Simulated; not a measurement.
**All-electron card of LaI2**

```
La I
1.0
    -1.96100    1.96100    6.98500
     1.96100   -1.96100    6.98500
     1.96100    1.96100   -6.98500
La I
1 2
Direct
  0.00000 0.00000 0.00000
  0.36500 0.36500 0.00000
  0.63500 0.63500 0.00000
```

Atom numbers follow the list: La1, I2, I3.

The cell is COD entry 1529708, as deposited and not checked against the literature; nothing was relaxed.

Spin–orbit coupling is left out, though it moves levels of the heavy atoms by tenths of an eV or more.

Methods: DFT, PBE, all-electron LAPW, scalar-relativistic; DFT, PBE, PAW with the program's default frozen-core files, scalar-relativistic.

For LAPW: a Γ-centred 6×6×9 k mesh, Fermi–Dirac smearing of 0.03 eV, basis error target 1 meV/atom, no spin polarisation; this mesh doesn't keep the crystal's whole symmetry, which leaves small spurious terms. PAW takes a cutoff of 420 eV at this cell. The runs share mesh, smearing and spin set-up. Values come from LAPW unless marked.

```json
{
  "Pressure at this cell": "1.23 GPa",
  "Volume per atom": "241.7 bohr³"
}
```

Task: Predict this quantity. Density of states at the Fermi level (0.2 eV bin).

Result: 1.36 states/eV per cell.

Task: Predict this quantity. Löwdin charges (with 0.09 e of the cell spilling out of the atomic basis, so their sizes and signs hang on that basis).

Result: La1 0.15, I2 -0.03 e.

Task: Give the computed value. Band gap.

Result: none: with an odd electron count and no spin polarisation the bands can't all be full, a metal in this set-up (spin order or a larger cell could open a gap).

Task: Bader charges (from the PAW run): what does the calculation give?

Result: La1 +1.34, I2 -0.67 e.

Task: Largest force: what does the calculation give?

Result: 0.023 eV/Å on I2.

Task: Give the computed value. Stress xx, yy, zz (compression positive).

Result: 1.17, 1.17, 1.35 GPa.

Run times: of two timed runs behind this (inputs of 3 atoms), the shorter took 47 s of wall time and the longer 87 s, on one thread (processor not recorded). The program was a development build.
